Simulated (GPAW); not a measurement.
The system is MgTe.

```xyz
2
Lattice="0.0000 2.9724 2.9724 2.9724 0.0000 2.9724 2.9724 2.9724 0.0000" Properties=species:S:1:pos:R:3 pbc="T T T"
Te    2.9724    2.9724    2.9724
Mg    0.0000    0.0000    0.0000
```

The cell comes from a database or a generator and needn't be the stable form of this composition.

```yaml
Program: GPAW 26.7.0
Task: single point
Functional: PBE
Potentials_or_basis: GPAW PAW data sets (gpaw-data 1.2.1)
Cutoff: 800 eV
Basis: pw
k_mesh: 8 × 8 × 8
Occupations: fermi-dirac, width 0.05 eV
Spin: no spin polarisation
```

On this cell: pressure 0.6 GPa; largest force zero by symmetry; band gap on the k mesh 0.45 eV, indirect (least direct gap 2.21 eV).

The same run follows on a disturbed copy (atoms moved at random, drawn with an rms of 0.05 Å):

```xyz
2
Lattice="0.0000 2.9724 2.9724 2.9724 0.0000 2.9724 2.9724 2.9724 0.0000" Properties=species:S:1:pos:R:3 pbc="T T T"
Te    2.9872    2.9819    2.9882
Mg    0.0321    0.0427   -0.0239
```

Question: What changes?

Answer: The energy moves by +1.2 meV/atom; pressure 0.7 GPa; largest force 0.089 eV/Å; band gap on the k mesh 0.45 eV, indirect (least direct gap 2.21 eV).

Forces in eV/Å, atoms in the order of the input:
```
Te   0.028  0.054 -0.065
Mg  -0.028 -0.054  0.065
```

Caveats: spin-orbit coupling is left out, which moves the levels of the heavy elements.

A k mesh can miss the band edges.

Run times: of two timed runs behind this (PBE single point; inputs of 2 atoms), the shorter needed 41 s of wall time and the longer 2.4 min, on one thread of Arm Neoverse N1 or Arm Neoverse V2. The hosts were shared with other jobs, which can slow a run.
